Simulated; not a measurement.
Crystal: HfZn2.

```
CELL_PARAMETERS angstrom
0.00000 3.66000 3.66000
3.66000 0.00000 3.66000
3.66000 3.66000 0.00000
ATOMIC_POSITIONS crystal
Hf 0.75000 0.75000 0.75000
Hf 0.50000 0.50000 0.50000
Zn 0.12500 0.62500 0.12500
Zn 0.12500 0.12500 0.62500
Zn 0.62500 0.12500 0.12500
Zn 0.12500 0.12500 0.12500
```

- Program: an electronic-structure code
- Task: single point
- Functional: PBE
- Potentials or basis: built-in PAW
- Cutoff: 420 eV (not typed: the program's choice for these potentials)
- k mesh: 6 × 6 × 6
- Occupations: fermi-dirac, width 0.05 eV
- Spin: no spin polarisation

On this cell: pressure 1.3 GPa; largest force zero by symmetry; band gap on the k mesh none (metal or under the smearing width).

The same run follows on a disturbed copy (atoms moved at random, drawn with an rms of 0.05 Å):

```
Hf Zn
1.0
     0.00000    3.66000    3.66000
     3.66000    0.00000    3.66000
     3.66000    3.66000    0.00000
Hf Zn
2 4
Cartesian
  5.4813 5.4562 5.5186
  3.6348 3.6271 3.6068
  2.7593 0.8739 2.7840
  2.7642 2.7854 0.9451
  0.8972 2.7211 2.7368
  0.9427 0.9127 0.8701
```

Q: What changes?

A: The energy (extrapolated to zero smearing) moves by +8.6 meV/atom; pressure 1.6 GPa; largest force 0.597 eV/Å; band gap on the k mesh none (metal or under the smearing width).

Forces on the atoms (eV/Å):
```
Hf   0.044  0.163 -0.272
Hf   0.195  0.139  0.417
Zn  -0.321  0.263 -0.429
Zn  -0.148 -0.429  0.042
Zn   0.084 -0.184 -0.049
Zn   0.146  0.048  0.291
```

Stress tensor (GPa, compression positive):
```
 1.52 -0.05  0.03
-0.05  1.56 -0.03
 0.03 -0.03  1.66
```

Run times: of two timed runs behind this (PBE single point; inputs of 6 atoms), the shorter took 3 s of wall time and the longer 31 s, on 2 threads of Arm Neoverse V2. Launch command: `dft run input.yaml --threads 2 --pin off --max-ram 5120MiB --backend cpu --events-out ev --progress --plain --runs-dir out`. The hosts were shared, so the times are rough. The program was a development build.
